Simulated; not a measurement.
# HgS under changes of volume

One of the cells (25.047 Å³/atom); the others are scaled copies at fixed shape and fractional positions:

```
Hg S
1.0
     0.00000    2.92585    2.92585
     2.92585    0.00000    2.92585
     2.92585    2.92585    0.00000
Hg S
1 1
Direct
  0.00000 0.00000 0.00000
  0.75000 0.75000 0.75000
```

Measurements of this composition are mostly on another form, of space group No. 152.

- Program: an electronic-structure code
- Functional: PBE
- Potentials or basis: built-in PAW large core
- Cutoff: 420 eV (not typed: the program's choice for these potentials)
- k mesh: 8 × 8 × 8
- Occupations: fermi-dirac, width 0.05 eV
- Spin: no spin polarisation

```csv
volume (Å³/atom),energy over the lowest point (meV/atom),pressure (GPa)
23.544,83.89,9.3
24.045,57.93,7.4
24.546,37.47,5.7
25.047,?,?
25.548,10.81,2.9
26.049,3.65,1.7
26.550,0.00,0.6
```

**Question.** What does the run at 25.047 Å³/atom give?

**Answer.** Energy over the lowest point 21.94 meV/atom; pressure 4.2 GPa.

Worked out: A Birch-Murnaghan fit of order 3 (a polynomial in V^(-2/3)) to the other rows has its minimum at 26.88 Å³/atom, just outside them, with B0 = V·E''(V) = 51 GPa and B' = 4.9. It gives 21.94 meV/atom at 25.047 Å³/atom, against the run's 21.94, and -dE/dV = 4.2 GPa, against 4.2.

Energies are extrapolated to zero smearing.

Caveats: this set keeps more shells in the core, which shifts pressures and gaps.

Timing: 7 timed runs behind this (PBE single point; inputs of 2 atoms) took 1.2 to 1.7 s of wall time each (median 1.2 s), on 2 threads of Arm Neoverse V1. Launch command: `dft run input.yaml --threads 2 --pin off --max-ram 5120MiB --backend cpu --events-out ev --progress --plain --runs-dir out`. The hosts were shared, and the program was a development build.
